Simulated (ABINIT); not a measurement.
# ZrTiN2 (R-3m) in ABINIT: reference runs

Aim: a first look at ZrTiN2 with PBE, on the cell as given.

Program: ABINIT 10.8.3 (patched build). These are calculated values, not measurements. Logs are shortened: lines on timing, memory, paths and dates and some standing lists are left out, and cuts for length are marked. The log counts tension as positive stress, the text compression.

**1. Starting point**

It takes space group R-3m (No. 166, trigonal). The conventional cell has a = 3.148 Å, b = 3.148 Å, c = 15.354 Å, α = 90.00°, β = 90.00°, γ = 120.00°. Zr (site symmetry -3m) is surrounded by 6 N at 2.28 Å. Ti (site symmetry -3m) has 6 N at 2.17 Å as nearest neighbours. Around N (site symmetry 3m) lie 3 Ti at 2.17 Å and 3 Zr at 2.28 Å.

The cell comes from a database or a generator and needn't be the stable form of this composition.

**2. Single point, PBE**

Input file run.abi:

```
# Pseudopotentials
pp_dirpath "./"
pseudos "Zr.GGA_PBE-JTH.xml, Ti.GGA_PBE-JTH.xml, N.GGA_PBE-JTH.xml"

# Structure
acell 5.4312439082 5.4312439082 5.4312439082 Angstrom
rprim
     0.2897885182     0.1673094790     0.9423535180
    -0.2897885182     0.1673094790     0.9423535180
     0.0000000000    -0.3346189580     0.9423535180
ntypat 3
znucl 40 22 7
natom 4
typat 1 2 3 3
xred
     0.5000000000     0.5000000000     0.5000000000
     0.0000000000     0.0000000000     0.0000000000
     0.2563260000     0.2563260000     0.2563260000
     0.7436740000     0.7436740000     0.7436740000

# Plane-wave basis
ecut 707.496042 eV
pawecutdg 48.0

# k points
kptopt 1
ngkpt 10 10 10
nshiftk 1
shiftk 0.0 0.0 0.0

# Exchange and correlation
ixc 11

# Bands and occupations
nband 21
occopt 3
tsmear 0.00183747

# SCF cycle
nstep 100
tolvrs 1.0e-9

# Output
iomode 3
prtwf 0
prtden 0
prteig 0
prtebands 0
enunit 2
```

Potentials or basis: JTH PAW PBE v2.0.

Started as:

```
$ abinit run.abi > log 2>&1
```

run.abo:

```text
.Version 10.8.3 of ABINIT
 Symmetries : space group R-3 m (#166); Bravais hR (rhombohedral)
================================================================================
 Values of the parameters that define the memory need of the present run
     intxc =       0    ionmov =       0      iscf =      17    lmnmax =      18
     lnmax =       6     mgfft =      48  mpssoang =       3    mqgrid =    3001
     natom =       4  nloc_mem =       2    nspden =       1   nspinor =       1
    nsppol =       1      nsym =      12    n1xccc =       1    ntypat =       3
    occopt =       3   xclevel =       2
       mpw =        1893          nfft =      110592          nkpt =         116
 PAW method is used; the additional fine FFT grid is defined by:
   mgfftf=        72    nfftf =    373248
================================================================================
================================================================================

--------------------------------------------------------------------------------
------------- Echo of variables that govern the present computation ------------
--------------------------------------------------------------------------------
 -outvars: echo values of preprocessed input variables --------
            acell      1.0263563510E+01  1.0263563510E+01  1.0263563510E+01 Bohr
              amu      9.12240000E+01  4.78800000E+01  1.40067400E+01
             ecut      2.60000000E+01 Hartree
           enunit           2
                       outvar_i_n : Printing only first  50 k-points.
              ixc          11
                       outvar_i_n : Printing only first  50 k-points.
         kptrlatt       10    0    0      0   10    0      0    0   10
          kptrlen      5.94852572E+01
            natom           4
            nband          21
            ngfft          48      48      48
          ngfftdg          72      72      72
             nkpt         116
            nstep         100
             nsym          12
           ntypat           3
                       prtocc : prtvol=0, do not print more k-points.
           occopt           3
        pawecutdg      4.80000000E+01 Hartree
         pawxcdev           0
           prtden           0
        prtebands           0
           prteig           0
            prtwf           0
            rprim      2.8978851820E-01  1.6730947900E-01  9.4235351800E-01
                      -2.8978851820E-01  1.6730947900E-01  9.4235351800E-01
                       0.0000000000E+00 -3.3461895800E-01  9.4235351800E-01
          spgroup         166
           tolvrs      1.00000000E-09
           tsmear      1.83747000E-03 Hartree
            typat      1  2  3  3
           useylm           1
                       outvars : Printing only first  50 k-points.
           xangst      3.0131270703E-17 -1.6615135099E-17  7.6772277060E+00
                       0.0000000000E+00  0.0000000000E+00  0.0000000000E+00
[... 194 lines left out ...]
 Eigenvalues (hartree) for nkpt= 116  k points:
 kpt#   1, nband= 21, wtk=  0.00100, kpt=  0.0000  0.0000  0.0000 (reduced coord)
  -1.65894   -1.34994   -0.78846   -0.78186   -0.78186   -0.55212   -0.52822   -0.52822
  -0.13933   -0.05287    0.18652    0.26749    0.26749    0.38334    0.38334    0.38619
   0.44929    0.44929    0.45022    0.50314    0.50314
      occupation numbers for kpt#   1
   2.00000    2.00000    2.00000    2.00000    2.00000    2.00000    2.00000    2.00000
   2.00000    2.00000    2.00000    2.00000    2.00000    2.00000    2.00000    2.00000
   1.99991    1.99991    1.99984    0.00000    0.00000
 prteigrs : prtvol=0 or 1, do not print more k-points.

 Fermi (or HOMO) energy (eV) =  12.72360   Average Vxc (eV)= -12.49465
 Eigenvalues (   eV  ) for nkpt= 116  k points:
 kpt#   1, nband= 21, wtk=  0.00100, kpt=  0.0000  0.0000  0.0000 (reduced coord)
 -45.14204  -36.73371  -21.45519  -21.27558  -21.27558  -15.02391  -14.37370  -14.37370
  -3.79132   -1.43876    5.07555    7.27882    7.27882   10.43132   10.43132   10.50881
  12.22569   12.22569   12.25098   13.69117   13.69120
 prteigrs : prtvol=0 or 1, do not print more k-points.

--- !EnergyTerms
iteration_state     : {dtset: 1, }
comment             : Components of total free energy in Hartree
kinetic             :  3.18269736088533E+01
hartree             :  1.87725843594787E+01
xc                  : -1.55433318303820E+01
Ewald energy        : -1.07685357777330E+02
psp_core            :  5.42386735071145E+00
local_psp           : -7.23823540855124E+01
PAW spherical_terms :  1.31203519906284E+01
internal            : -1.26467266383553E+02
'-kT*entropy'       : -4.31140179775049E-04
total_energy        : -1.26467697523733E+02
total_energy_eV     : -3.44136136495819E+03
...

--- !EnergyTermsDC
iteration_state     : {dtset: 1, }
comment             : '"Double-counting" decomposition of free energy'
band_energy         : -1.00955454549938E+01
Ewald energy        : -1.07685357777330E+02
psp_core            :  5.42386735071145E+00
xc_dc               : -1.64707220519868E+01
PAW spherical_terms :  2.36049396480281E+00
internal            : -1.26467263968797E+02
'-kT*entropy'       : -4.31140179775049E-04
total_energy_dc     : -1.26467695108977E+02
total_energy_dc_eV  : -3.44136129924932E+03
...

--- !EnergyTermsWithPAWCore
iteration_state     : {dtset: 1, }
comment             : 'Components of total free energy, including PAW core contributions'
Total energy        : -4.56237837972186E+03
Total energy DC     : -4.56237837730710E+03
Total energy (eV)   : -1.24148640290924E+05
Total energy DC (eV): -1.24148640225216E+05
...

 Cartesian components of stress tensor (hartree/bohr^3)
  sigma(1 1)=  1.01396054E-04  sigma(3 2)=  0.00000000E+00
  sigma(2 2)=  1.01396052E-04  sigma(3 1)=  0.00000000E+00
  sigma(3 3)=  8.24727340E-05  sigma(2 1)=  0.00000000E+00

-Cartesian components of stress tensor (GPa)         [Pressure= -2.7976E+00 GPa]
- sigma(1 1)=  2.98317490E+00  sigma(3 2)=  0.00000000E+00
- sigma(2 2)=  2.98317484E+00  sigma(3 1)=  0.00000000E+00
- sigma(3 3)=  2.42643161E+00  sigma(2 1)=  0.00000000E+00

== END DATASET(S) ==============================================================
================================================================================

 -outvars: echo values of variables after computation  --------
            acell      1.0263563510E+01  1.0263563510E+01  1.0263563510E+01 Bohr
           etotal     -1.2646769511E+02
            fcart     -0.0000000000E+00 -0.0000000000E+00 -0.0000000000E+00
                      -0.0000000000E+00 -0.0000000000E+00 -0.0000000000E+00
                      -1.3278104073E-19 -4.3262962395E-19 -4.3900540474E-03
                       1.3278104073E-19  4.3262962395E-19  4.3900540474E-03
            rprim      2.8978851820E-01  1.6730947900E-01  9.4235351800E-01
                      -2.8978851820E-01  1.6730947900E-01  9.4235351800E-01
                       0.0000000000E+00 -3.3461895800E-01  9.4235351800E-01
           strten      1.0139605376E-04  1.0139605174E-04  8.2472733950E-05
                       0.0000000000E+00  0.0000000000E+00  0.0000000000E+00
           xangst      3.0131270703E-17 -1.6615135099E-17  7.6772277060E+00
                       0.0000000000E+00  0.0000000000E+00  0.0000000000E+00
                       1.0530006698E-17  2.7097450122E-17  3.9357461379E+00
                      -9.0179376181E-18  2.5894484343E-16  1.1418709274E+01
             xred      5.0000000000E-01  5.0000000000E-01  5.0000000000E-01
                       0.0000000000E+00  0.0000000000E+00  0.0000000000E+00
                       2.5632600000E-01  2.5632600000E-01  2.5632600000E-01
                       7.4367400000E-01  7.4367400000E-01  7.4367400000E-01
 Calculation completed.
```

Wall time 8.4 min (1 thread of Arm Neoverse V1, shared host); peak memory 0.39 GiB.

Results:

| Property | Result |
| --- | --- |
| Free energy | -3441.3613 eV |
| Pressure | -2.8 GPa |
| Largest force | 0.226 eV/Å |
| Band gap on the k mesh | none (metal or under the smearing width) |
| Valence electrons inside the program's atomic spheres | Zr 9.10; Ti 10.26; N 2.55 |

Forces on the atoms (eV/Å):
```
Zr   0.000  0.000  0.000
Ti   0.000  0.000  0.000
N    0.000  0.000 -0.226
N    0.000  0.000  0.226
```

Levels at points of the mesh, in eV from the Fermi level:
| k point | band 14 | band 15 | band 16 | band 17 | band 18 | band 19 | band 20 | band 21 |
| --- | --- | --- | --- | --- | --- | --- | --- | --- |
| (0.00, 0.00, 0.00) | -2.29 | -2.29 | -2.21 | -0.50 | -0.50 | -0.47 | 0.97 | 0.97 |
| (0.50, 0.00, 0.00) | -4.61 | -4.48 | -4.32 | -0.44 | -0.34 | 1.60 | 1.79 | 3.57 |
| (0.50, 0.50, 0.00) | -5.06 | -3.19 | -3.18 | -3.06 | 1.50 | 1.71 | 2.30 | 2.31 |
| (0.50, 0.50, 0.50) | -4.47 | -4.20 | -4.20 | 0.34 | 0.34 | 0.52 | 0.77 | 1.32 |

**3. Single point, PBE**

Input file run.py:

```python
import json, os
import numpy as np
from ase.units import GPa
from ase.calculators.abinit import Abinit, AbinitProfile
from ase import Atoms

atoms = Atoms(['Zr', 'Ti', 'N', 'N'],
              cell=[[1.5739121241, 0.9086985885, 5.1181518042], [-1.5739121241, 0.9086985885, 5.1181518042], [0.0, -1.8173971771, 5.1181518042]],
              scaled_positions=[[0.5, 0.5, 0.5], [0.0, 0.0, 0.0], [0.256326, 0.256326, 0.256326], [0.743674, 0.743674, 0.743674]],
              pbc=True)

profile = AbinitProfile(command='abinit', pp_paths=[os.path.abspath('pseudos')])
params = dict(
    pps='pawxml', xc='PBE',
    ecut=707.496,
    pawecutdg=1306.1465,
    kptopt=1,
    ngkpt=[10, 10, 10],
    nshiftk=1,
    shiftk=[0.0, 0.0, 0.0],
    ixc=11,
    nband=21,
    occopt=3,
    tsmear=0.05,
    nstep=100,
    tolvrs=1e-09,
    prtwf=0,
    prtden=0,
)

atoms.calc = Abinit(profile=profile, directory='run', **params)
energy = atoms.get_potential_energy()
forces = atoms.get_forces()
stress = atoms.get_stress()
print(f'energy {energy:.6f} eV')
print('forces (eV/A)')
print(np.round(forces, 5))
print('stress (GPa, Voigt, tension positive)', np.round(stress / GPa, 4))
json.dump(dict(energy=energy, forces=forces.tolist(), stress=stress.tolist(), cell=atoms.cell.tolist(), frac=atoms.get_scaled_positions(wrap=False).tolist()), open('results.json', 'w'))
```

Potentials or basis: JTH PAW PBE v2.0.

Started as:

```
$ python run.py
```

The log of the run:

```text
energy -3441.361365 eV
forces (eV/A)
[[-0.      -0.      -0.     ]
 [-0.      -0.      -0.     ]
 [ 0.      -0.      -0.22575]
 [-0.       0.       0.22575]]
stress (GPa, Voigt, tension positive) [2.9832 2.9832 2.4264 0.     0.     0.    ]
```

abinit.in:

```text
ecut 707.496 eV
ixc 11
kptopt 1
natom 4
nband 21
ngkpt
10 10 10
nshiftk 1
nsppol 1
nstep 100
occopt 3
pawecutdg 1306.1465 eV
prtden 0
prtwf 0
shiftk
0.0 0.0 0.0
tolvrs 1e-09
tsmear 0.05 eV
#Definition of the unit cell
acell
1.00000000000000 1.00000000000000 1.00000000000000 Angstrom
rprim
1.57391212410000 0.90869858850000 5.11815180420000
-1.57391212410000 0.90869858850000 5.11815180420000
0.00000000000000 -1.81739717710000 5.11815180420000
chkprim 0 # Allow non-primitive cells
#Definition of the atom types
ntypat 3
znucl 7 22 40
#Enumerate different atomic species
typat
 3 2 1 1
pseudos "./pseudos/N.GGA_PBE-JTH.xml,
./pseudos/Ti.GGA_PBE-JTH.xml,
./pseudos/Zr.GGA_PBE-JTH.xml"
#Definition of the atoms
xcart
0.00000000000000 -0.00000000009449 14.50785777059423
0.00000000000000 0.00000000000000 0.00000000000000
-0.00000000000000 -0.00000000004844 7.43748230181067
-0.00000000000000 -0.00000000014053 21.57823323937778
chkexit 1 # abinit.exit file in the running directory terminates after the current SCF
```

abinit.abo:

```text
.Version 10.8.3 of ABINIT
 Symmetries : space group R-3 m (#166); Bravais hR (rhombohedral)
================================================================================
 Values of the parameters that define the memory need of the present run
     intxc =       0    ionmov =       0      iscf =      17    lmnmax =      18
     lnmax =       6     mgfft =      48  mpssoang =       3    mqgrid =    3001
     natom =       4  nloc_mem =       2    nspden =       1   nspinor =       1
    nsppol =       1      nsym =      12    n1xccc =       1    ntypat =       3
    occopt =       3   xclevel =       2
       mpw =        1893          nfft =      110592          nkpt =         116
 PAW method is used; the additional fine FFT grid is defined by:
   mgfftf=        72    nfftf =    373248
[... 304 lines left out ...]
                       1.0702148079E-18 -1.1376400302E-18 -4.3900525100E-03
                      -4.8696996471E-19  2.0050017682E-18  4.3900525100E-03
            rprim      1.5739121241E+00  9.0869858850E-01  5.1181518042E+00
                      -1.5739121241E+00  9.0869858850E-01  5.1181518042E+00
                       0.0000000000E+00 -1.8173971771E+00  5.1181518042E+00
           strten      1.0139607106E-04  1.0139607092E-04  8.2472752082E-05
                       1.1984685002E-13  0.0000000000E+00  0.0000000000E+00
           xangst     -2.8674231286E-17 -5.0002334625E-11  7.6772277060E+00
                       1.0176511569E-27 -1.6982425860E-15 -2.8784880510E-10
                      -1.5373957303E-17 -2.5634228111E-11  3.9357461379E+00
                       4.0858961424E-17 -7.4369198475E-11  1.1418709274E+01
             xred      4.9999999998E-01  4.9999999998E-01  4.9999999998E-01
                      -1.8747235246E-11 -1.8747235246E-11 -1.8746300808E-11
                       2.5632599999E-01  2.5632599999E-01  2.5632599999E-01
                       7.4367399997E-01  7.4367399997E-01  7.4367399997E-01
 Calculation completed.
```

Run time: 7.9 min. Hardware: 1 thread of Arm Neoverse V1, shared host; peak memory 0.39 GiB.

What came out:

| Property | Result |
| --- | --- |
| Free energy | -3441.3613 eV |
| Pressure | -2.8 GPa |
| Largest force | 0.226 eV/Å |
| Band gap on the k mesh | none (metal or under the smearing width) |
| Valence electrons inside the program's atomic spheres | Zr 9.10; Ti 10.26; N 2.55 |

Forces in eV/Å, atoms in the order of the input:
```
Zr   0.000  0.000  0.000
Ti   0.000  0.000  0.000
N    0.000  0.000 -0.226
N    0.000  0.000  0.226
```
